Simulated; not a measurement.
Al3V under changes of volume

One of the cells (14.415 Å³/atom); the others are scaled copies at fixed shape and fractional positions:

```xyz
4
Lattice="-1.8707 1.8707 4.1190 1.8707 -1.8707 4.1190 1.8707 1.8707 -4.1190" Properties=species:S:1:pos:R:3 pbc="T T T"
V     0.0000    0.0000    0.0000
Al    1.8707    0.0000    2.0595
Al    0.0000    1.8707    2.0595
Al    0.0000    0.0000    4.1190
```

The cell comes from a database or a generator and needn't be the stable form of this composition.

```yaml
Program: an electronic-structure code
Functional: PBE
Potentials_or_basis: built-in PAW
Cutoff: "420 eV (not typed: the program's choice for these potentials)"
k_mesh: 10 × 10 × 10
Occupations: fermi-dirac, width 0.05 eV
Spin: collinear spin, ferromagnetic start
Starting_moments: "[2.0, 0.0, 0.0, 0.0] μB"
```

```csv
volume (Å³/atom),energy over the lowest point (meV/atom),pressure (GPa)
13.550,42.11,12.1
13.838,23.40,8.7
14.126,10.50,5.7
14.415,2.87,2.9
14.703,0.00,0.4
14.991,?,?
15.280,6.80,-4.0
```

Q: What does the run at 14.991 Å³/atom give?

A: Energy over the lowest point 1.45 meV/atom; pressure -1.9 GPa.

Worked out: A Birch-Murnaghan fit of order 3 (a polynomial in V^(-2/3)) to the other rows has its minimum at 14.75 Å³/atom with B0 = V·E''(V) = 121 GPa and B' = 4.1 at fixed shape and positions, which overstates the stiffness. It gives 1.44 meV/atom at 14.991 Å³/atom, against the run's 1.45, and -dE/dV = -1.9 GPa, against -1.9.

Energies are extrapolated to zero smearing.

Caveats: the starting moments weren't kept.

Timing: 7 timed runs behind this (PBE single point; inputs of 4 atoms) took 8.3 to 11 s of wall time each (median 8.6 s), on 2 threads of Arm Neoverse V1. Launch command: `dft run input.yaml --threads 2 --pin off --max-ram 5120MiB --backend cpu --events-out ev --progress --plain --runs-dir out`. The hosts were shared, so the times are rough. The program was a development build.
